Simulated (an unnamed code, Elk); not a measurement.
**ZrRh: computed DOS**

```yaml
crystal:
  lattice:
    - [3.28272, 0.00000, 0.00000]
    - [0.00000, 3.28272, 0.00000]
    - [0.00000, 0.00000, 3.28272]
  atoms:
    - { symbol: Zr, position: [0.50000, 0.50000, 0.50000] }
    - { symbol: Rh, position: [0.00000, 0.00000, 0.00000] }
```

The cell is the one relaxed in the Materials Project (mp-2808), not relaxed further here; entries there can be hypothetical.

Spin polarisation is left out, and whether a magnetic state lies lower isn't shown here.

Computed with DFT, PBE, all-electron APW+lo, Dirac cores, scalar-relativistic bands in Elk 11.2.3 with local patches.

Sampling and basis: a Γ-centred 9×9×9 k mesh, Fermi–Dirac smearing of 0.0816 eV, R·Kmax = 8 on the mean sphere radius, lmax = 10, no spin polarisation; the unnamed code's LAPW agrees with Elk's plain run of this crystal in finding no gap (where the two part, Elk's levels and gaps are left out).

Question: Which of the resolved shells contributes most within 0.3 eV of the Fermi level?

Answer: Rh d, with 38 % of all states there; Zr d follows with 28 %.

Question: Where is the centre of the filled Rh d states between -15 eV and the top of the filled states?

Answer: -2.93 eV from the Fermi level.

Question: Tabulate the density of states.

Answer: States per eV and cell, averaged over 0.4 eV, from -7.1 to 5.9 eV, with energies (bin centres) from the Fermi level; empty bins are left out. The partial columns, the largest 4 alone, are parts inside the muffin-tin spheres by angular momentum, or the part between the spheres (interstitial), summed over atoms of an element.
```
E (eV)  total  Rh d  Zr d  interstitial  Rh p
  -7.0   0.01  0.00  0.00          0.01  0.00
  -6.6   0.07  0.00  0.00          0.04  0.00
  -6.2   0.13  0.00  0.00          0.07  0.00
  -5.8   0.20  0.00  0.00          0.11  0.00
  -5.4   0.28  0.01  0.00          0.15  0.01
  -5.0   0.73  0.16  0.06          0.32  0.01
  -4.7   2.13  0.77  0.23          0.78  0.03
  -4.3   3.50  1.59  0.38          1.12  0.05
  -3.9   3.38  1.75  0.38          0.97  0.06
  -3.5   4.00  2.49  0.44          0.89  0.06
  -3.1   4.13  2.75  0.45          0.79  0.04
  -2.7   3.76  2.65  0.31          0.64  0.04
  -2.3   3.94  2.72  0.26          0.71  0.08
  -2.0   2.42  1.42  0.20          0.55  0.10
  -1.6   1.26  0.51  0.16          0.39  0.09
  -1.2   0.70  0.29  0.08          0.21  0.05
  -0.8   0.60  0.25  0.11          0.15  0.03
  -0.4   1.04  0.46  0.27          0.22  0.03
   0.0   2.01  0.81  0.54          0.45  0.09
   0.4   2.66  0.88  0.89          0.63  0.12
   0.7   2.87  0.81  1.12          0.69  0.13
   1.1   2.62  0.60  1.15          0.65  0.12
   1.5   2.57  0.45  1.26          0.64  0.12
   1.9   1.63  0.22  0.92          0.37  0.06
   2.3   1.28  0.16  0.77          0.27  0.05
   2.7   0.99  0.14  0.58          0.20  0.03
   3.1   1.19  0.18  0.74          0.21  0.03
   3.4   2.31  0.36  1.54          0.34  0.03
   3.8   2.28  0.39  1.50          0.32  0.03
   4.2   1.10  0.18  0.70          0.17  0.02
   4.6   0.43  0.07  0.24          0.08  0.01
   5.0   0.41  0.05  0.21          0.09  0.02
   5.4   0.95  0.06  0.54          0.21  0.06
   5.8   0.97  0.06  0.50          0.24  0.07
```

Wall time with 2 atoms in the input: unnamed code, 15 s, on one thread (processor not recorded). The unnamed code was a development build.
